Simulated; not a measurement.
Runs of the program on SbPd. Symmetry: P6_3/mmc, No. 194, hexagonal system. The conventional cell has a = 4.075 Å, b = 4.075 Å, c = 5.591 Å, α = 90.00°, β = 90.00°, γ = 120.00°. Around Sb (site symmetry -6m2) lie 6 Pd at 2.74 Å. Pd (site symmetry -3m) has 6 Sb at 2.74 Å and 2 Pd at 2.80 Å as nearest neighbours.

| level | U | hubbard projectors | double counting | gap on the mesh (eV) | pressure (GPa) |
| --- | --- | --- | --- | --- | --- |
| PBEsol+U | Pd d U = 6 eV | ortho-atomic (the default) | fll (the default) | none | (a) |
| PBEsol+U | Pd d U = 1 eV | ortho-atomic (the default) | fll (the default) | none | 0.5 |
| PBEsol+U | Pd d U = 4 eV | ortho-atomic (the default) | fll (the default) | none | 0.9 |
| PBEsol | - | - | - | none | 0.5 |
| PBEsol+U | Pd d U = 5 eV | ortho-atomic (the default) | fll (the default) | none | (b) |
| PBEsol+U | Pd d U = 2 eV | ortho-atomic (the default) | fll (the default) | none | 0.6 |
| PBEsol+U | Pd d U = 3 eV | ortho-atomic (the default) | fll (the default) | none | 0.7 |
| PBEsol+U | Pd d U = 8 eV | ortho-atomic (the default) | fll (the default) | none | 1.9 |

Alike in all rows: task band structure; potentials or basis built-in PAW; no spin polarisation; cell as given; k mesh 8 × 8 × 5; cutoff (eV) 420; smearing fermi-dirac 0.05 eV.

Estimate the missing entries.

(a) 1.3; (b) 1.1.

Caveats: spin-orbit coupling is left out, which moves the levels of the heavy elements; the PAW data sets come from PBE, with cores solved anew for the run's functional, which leaves a small shift of forces and pressure; U without spin polarisation on a metal has little footing (some runs); the U is typed as a test and isn't derived for this compound (some runs).

A k mesh can miss the band edges, and the runs leave out spin-orbit coupling on Pd, Sb.

A gap of «none» marks a metal or a gap under the smearing width.

Wall times with 4 atoms in the input: PBEsol+U band structure (7 runs), 37 to 54 s each; PBEsol band structure, 59 s. They ran on one thread of Intel Xeon at 2.3 GHz. Launch command: `dft run input.yaml --threads 1 --pin off --max-ram 3584MiB --backend cpu --events-out ev --progress --plain --runs-dir out`. This isn't a like-for-like benchmark. The hosts were shared with other jobs. The program was a development build.
